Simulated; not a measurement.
SiO₂: a ladder of calculations

Cell of run 1: a computed structure from the Materials Project (it need not be an observed phase), taken as it stands.

Space group R-3:H (No. 148); a = 12.4918, c = 7.1126 Å, γ = 120.00°.

```csv
site,Wyckoff,site symmetry,x,y,z
Si,18f,1,0.5853,0.6860,0.6290
O7,18f,1,0.9604,0.6065,0.5766
O8,18f,1,0.4386,0.1995,0.3956
```

One atom of each set is listed; the run and its k-mesh use a cell of 18 atoms with edges of 7.59, 7.59, 7.59 Å.

Relaxed positions (PBE, cell held):

Si (0.5863, 0.6878, 0.6254)
O7 (0.9561, 0.6036, 0.5843)
O8 (0.4386, 0.1972, 0.3989)

All runs are DFT with the program (plane waves and PAW, scalar-relativistic unless spin–orbit coupling is named, Γ-centred meshes, Fermi–Dirac smearing where given) in this cell.

Run 1: PBE, atoms as given; 420 eV, 4×4×4 k-points, smearing 0.02 eV.
Run 2: PBE, atoms relaxed; 420 eV, 4×4×4 k-points, smearing 0.02 eV.
Run 3: r2SCAN, at the relaxed atoms; 500 eV, 4×4×4 k-points, smearing 0.02 eV.
Run 4: PBE, at the relaxed atoms; 300 eV, 4×4×4 k-points, smearing 0.02 eV; this cutoff lies below the one recommended for these PAW files.

| run | Si V_zz (η) | O7 V_zz (η) | O8 V_zz (η) |
| --- | --- | --- | --- |
| 1 | -0.81 (0.27) | 9.44 (0.14) | 9.32 (0.18) |
| 2 | ? | ? | ? |
| 3 | -0.65 (0.08) | 9.53 (0.17) | 9.42 (0.23) |
| 4 | -0.70 (0.11) | 9.21 (0.17) | 9.09 (0.23) |

V_zz in 10²¹ V/m².

(1) Estimate the row of run 2.

## Answers

(1) Si: -0.69 (0.11); O7: 9.65 (0.17); O8: 9.53 (0.22). It lies nearest to run 3, from whose tensors on these sites it differs by 0.12 at most (largest principal value of the difference, on O7). Taken one at a time, the cutoff moves the tensors on these sites by up to 0.44 (largest principal value of the change, on O8), the positions of the atoms (as given or relaxed) by 0.38 (O8), the functional (r2SCAN with its higher cutoff) by 0.12 (O7).

In runs 1, 3 the atoms aren't at the calculated equilibrium (largest force 0.31, 0.32 eV/Å).

Timing: 4 timed runs behind this (inputs of 18 atoms) took 8.4 to 40 s of wall time each, on one thread of Intel Xeon 6975P-C (Granite Rapids). Launch command: `dft run input.yaml --threads 1 --pin off --max-ram 2560MiB --backend cpu --events-out ev --progress --plain --runs-dir out`. The hosts were shared with other jobs. The program was a development build.
